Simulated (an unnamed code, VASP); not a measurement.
Cu3Au in VASP and in the unnamed code

Contents of INCAR:

```
PREC = Accurate
ENCUT = 520
EDIFF = 1E-6
ISMEAR = 0
SIGMA = 0.1
LREAL = F
LASPH = T
NELM = 100
ALGO = Fast
ISIF = 2
LWAVE = F
LCHARG = T
GGA = PS
LELF = T
LVHAR = T
NBANDS = 30
```

KPOINTS

```
Automatic mesh
0
Gamma
  14 14 14
```

The input POSCAR:

```
Cu3Au
1.0
    3.7128381074      0.0000000000      0.0000000000
    0.0000000000      3.7128381074      0.0000000000
    0.0000000000      0.0000000000      3.7128381074
Cu Au
3 1
Direct
    0.0000000000      0.5000000000      0.5000000000
    0.5000000000      0.5000000000      0.0000000000
    0.5000000000      0.0000000000      0.5000000000
    0.0000000000      0.0000000000      0.0000000000
```

Input for the unnamed code:

```yaml
crystal:
  lattice:
    - [3.7128381074, 0.0, 0.0]
    - [0.0, 3.7128381074, 0.0]
    - [0.0, 0.0, 3.7128381074]
  atoms:
    - { symbol: Cu, position: [0.0, 0.5, 0.5] }
    - { symbol: Cu, position: [0.5, 0.5, 0.0] }
    - { symbol: Cu, position: [0.5, 0.0, 0.5] }
    - { symbol: Au, position: [0.0, 0.0, 0.0] }
basis:
  ecutwfc: 420
kpoints:
  mp_grid: { grid: [14, 14, 14] }
hamiltonian:
  xc: pbesol
scf:
  occupations: { method: gaussian, width: 0.1 }
output:
  forces: true
  stress: true
  eigenvalues: true
```

Alike in both runs: task single point; functional PBEsol; k mesh 14 × 14 × 14; occupations gaussian, width 0.1 eV; no spin polarisation.

```csv
,VASP,unnamed code
version,VASP 6.6.1,unnamed code
potentials or method,"VASP PAW PBE potentials, release 64 (Cu, Au)","scalar-relativistic, plane waves, PAW"
plane-wave cutoff (eV),520,420
valence electrons in the cell,44,76
```

VASP gave:

```
gap on the k mesh at the Fermi level (eV) : none
pressure (GPa)                            : -0.5
```

Q: Estimate the unnamed code's values.

A: gap on the k mesh at the Fermi level (eV): none; pressure (GPa): 0.0.

A gap of «none» marks a metal or a gap that the smearing closes. With one functional, cell and mesh, what is left measures potentials, basis and numerics. The two sets of potentials don't hold the same shells in valence.

Caveats: the PAW data sets were made with another functional, which shifts forces and pressure a little (VASP). The runs have no spin-orbit coupling, so splittings on Au are missing.

Run times:

- unnamed code: 17 s of wall time on 1 thread of an Intel Xeon Platinum 8488C (Sapphire Rapids), started by `dft run input.yaml --threads 1 --pin off --max-ram 2560MiB --backend cpu --events-out ev --progress --plain --runs-dir out`.

Each time is that of a single run on a host shared with other jobs, which can slow it. A run may also have computed things that aren't shown. The unnamed code was a development build.
